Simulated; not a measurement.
KCoF3:

```
Co K F
1.0
     4.07100    0.00000    0.00000
     0.00000    4.07100    0.00000
     0.00000    0.00000    4.07100
Co K F
1 1 3
Direct
  0.50000 0.50000 0.50000
  0.00000 0.00000 0.00000
  0.50000 0.50000 0.00000
  0.50000 0.00000 0.50000
  0.00000 0.50000 0.50000
```

Alike in all runs: program unnamed; functional PBE; potentials or basis built-in PAW; cutoff 420 eV (not typed: the program's choice for these potentials); k mesh 6 × 6 × 6; occupations fermi-dirac, width 0.05 eV.

The same cell was started in several ways:

```csv
start,free energy over the lowest (meV/atom),net moment (μB),site or absolute moments (μB),gap
"collinear spin, ferromagnetic start of up to 4 μB; fixed moment 4",506.3,4.00,Co +2.95; K +0.03; F +0.18,-
"collinear spin, ferromagnetic start of up to 1 μB; fixed moment 1",109.7,1.00,Co +0.94; K +0.00; F -0.01,-
"collinear spin, ferromagnetic start of up to 0.5 μB; fixed moment 0.5",147.3,0.50,Co +0.48; K -0.00; F -0.01,-
"collinear spin, program default start; fixed moment 0",161.6,0.00,-,-
"collinear spin, ferromagnetic start of up to 2.5 μB; fixed moment 2.5",25.0,2.50,Co +2.19; K -0.00; F +0.06,-
"collinear spin, ferromagnetic start of up to 3 μB; fixed moment 3",0.0,3.00,Co +2.57; K -0.00; F +0.09,-
"collinear spin, ferromagnetic start of up to 1.5 μB; fixed moment 1.5",80.0,1.50,Co +1.38; K -0.00; F +0.01,-
"collinear spin, ferromagnetic start of up to 2 μB; fixed moment 2",52.9,2.00,Co +1.79; K -0.00; F +0.03,-
```

All polarised runs hold their moment fixed, so the table maps the energy against it. A still lower state may exist.

Caveats: the total moment is fixed, so each spin has its own Fermi level; a cell with one magnetic atom can't hold antiferromagnetic order, which such compounds often take (some runs).

Cost: 8 timed runs behind this (PBE single point; inputs of 5 atoms) took 3.5 to 5.9 s of wall time each (median 4.9 s), on 2 threads of Intel Xeon Platinum 8259CL (Skylake/Cascade Lake). Launch command: `dft run input.yaml --threads 2 --pin off --max-ram 5632MiB --backend cpu --events-out ev --progress --plain --runs-dir out`. The hosts were shared, so the times are rough. The program was a development build.
